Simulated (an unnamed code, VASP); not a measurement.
# PtS in VASP and in the unnamed code

```
Pt S
1.0
     3.42313    0.00000    0.00000
     0.00000    3.42313    0.00000
     0.00000    0.00000    5.99144
Pt S
2 2
Direct
  0.00000 0.50000 0.00000
  0.50000 0.00000 0.50000
  0.00000 0.00000 0.25000
  0.00000 0.00000 0.75000
```

Change from the starting cell: volume scaled by 0.94.

Alike in both runs: task single point; functional PBE; k mesh 8 × 8 × 5; occupations fermi-dirac, width 0.05 eV; no spin polarisation.

```csv
,VASP,unnamed code
version,VASP 6.6.1,unnamed code
potentials or method,"VASP PAW PBE potentials, release 64 (Pt, S)",unnamed-code PAW
plane-wave cutoff (eV),520,420
valence electrons in the cell,32,48
```

|  | VASP | unnamed code | unnamed code less VASP |
| --- | --- | --- | --- |
| gap on the k mesh at the Fermi level (eV) | 0.70 | 0.76 | +0.064 |
| least direct gap on the mesh (eV) | 0.70 | 0.76 | +0.064 |
| pressure (GPa) | 13.2 | 13.6 | +0.38 |
| largest component of the traceless stress (GPa) | 2.55 | 2.62 | +0.074 |

The functional is the same, so the differences come from potentials, cutoffs and numerics. The two sets of potentials don't hold the same shells in valence.

Caveats: spin-orbit coupling is left out, which moves the levels of the heavy elements; an odd mesh through Γ misses points on the zone boundary, where band edges often lie (VASP); odd divisions of the mesh miss points on the zone boundary, where band edges often lie, so the gap on the mesh can be too wide (unnamed code).

Time and hardware:

- unnamed code: 2.8 s of wall time on 2 threads of an Arm Neoverse V1, started by `dft run input.yaml --threads 2 --pin off --max-ram 5120MiB --backend cpu --events-out ev --progress --plain --runs-dir out`.

Each time is that of a single run on a host shared with other jobs, which can slow it. A time includes anything else that the run computed. The unnamed code was a development build.
